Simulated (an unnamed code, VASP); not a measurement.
**Two plane-wave programs on CaSe**

```
CELL_PARAMETERS angstrom
0.00000 3.23335 3.23335
3.23335 0.00000 3.23335
3.23335 3.23335 0.00000
ATOMIC_POSITIONS crystal
Ca 0.00000 0.00000 0.00000
Se 0.25000 0.25000 0.25000
```

Alike in both runs: task relaxation of cell and atoms; functional PBEsol; k mesh 6 × 6 × 6; occupations gaussian, width 0.02 eV; no spin polarisation.

|  | VASP | unnamed code |
| --- | --- | --- |
| version | VASP 6.6.1 | unnamed code |
| potentials or method | VASP PAW PBE potentials, release 64 (Ca_sv, Se) | scalar-relativistic, plane waves, PAW |
| plane-wave cutoff (eV) | 600 | 420 |
| valence electrons in the cell | 16 | 26 |

The unnamed code gave:

| Quantity | Value |
| --- | --- |
| gap on the k mesh at the Fermi level, each at its own relaxed structure (eV) | 3.14 |
| relaxed volume (Å³/atom) | 34.36 |
| relaxed cell length with the largest relative difference (Å) | 4.598 |
| energy change over the relaxation (meV/atom) | -1 |

Problem. Which values does VASP return?

Solution. gap on the k mesh at the Fermi level, each at its own relaxed structure (eV): 3.13; relaxed volume (Å³/atom): 34.50; relaxed cell length with the largest relative difference (Å): 4.604; energy change over the relaxation (meV/atom): -2.

The two sets of potentials don't hold the same shells in valence.

Caveats: the PAW data sets were made with another functional, which shifts forces and pressure a little (VASP). A k mesh can miss the band edges.

How long it took:

|  | VASP | unnamed code |
| --- | --- | --- |
| wall time | not given | 8.8 s |
| run on | 1 core | 1 thread |
| processor | AMD EPYC 9R45 (Zen 5) | Arm Neoverse V1 |
| launch command | `mpirun -np 1 vasp_std > vasp.out` | `dft run input.yaml --threads 1 --pin off --max-ram 2560MiB --backend cpu --events-out ev --progress --plain --runs-dir out` |

Each run was timed once on a shared host, so it is rough. The unnamed code's time covers its whole relaxation, of 4 steps. The unnamed code was a development build. These times show the scale of the cost.
